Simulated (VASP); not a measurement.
**TiS: single point with PBE**

The system is TiS.

```
Ti S
1.0
     3.26769    0.00000    0.00000
    -1.63384    2.82990    0.00000
     0.00000    0.00000    3.21962
Ti S
1 1
Direct
  0.66667 0.33333 0.00000
  0.00000 0.00000 0.50000
```

The cell comes from a database or a generator and needn't be the stable form of this composition.

```
Program             : VASP 6.6.1
Task                : single point
Functional          : PBE
Potentials or basis : VASP PAW PBE potentials, release 64 (Ti_sv, S)
Cutoff              : 520 eV
k mesh              : 15 × 15 × 14
Occupations         : gaussian, width 0.1 eV
Spin                : no spin polarisation
```

| Property | Result |
| --- | --- |
| Pressure | 0.0 GPa |
| Band gap on the k mesh | none (metal or under the smearing width) |

Stress tensor (GPa, compression positive):
```
0.02 0.00 0.00
0.00 0.02 0.00
0.00 0.00 0.10
```

Levels at points of the mesh, in eV from the Fermi level:
| k point | band 7 | band 8 | band 9 | band 10 | band 11 | band 12 |
| --- | --- | --- | --- | --- | --- | --- |
| (0.00, 0.00, 0.00) | -3.15 | -2.75 | -2.12 | 1.30 | 1.30 | 2.60 |
| (0.00, 0.00, 0.50) | -2.61 | -2.61 | -0.05 | -0.05 | 1.68 | 1.85 |

It took 33 s on 1 thread of Intel(R) Xeon(R) Platinum 8559C (Emerald Rapids), with other jobs on the host, peak memory 0.21 GiB.
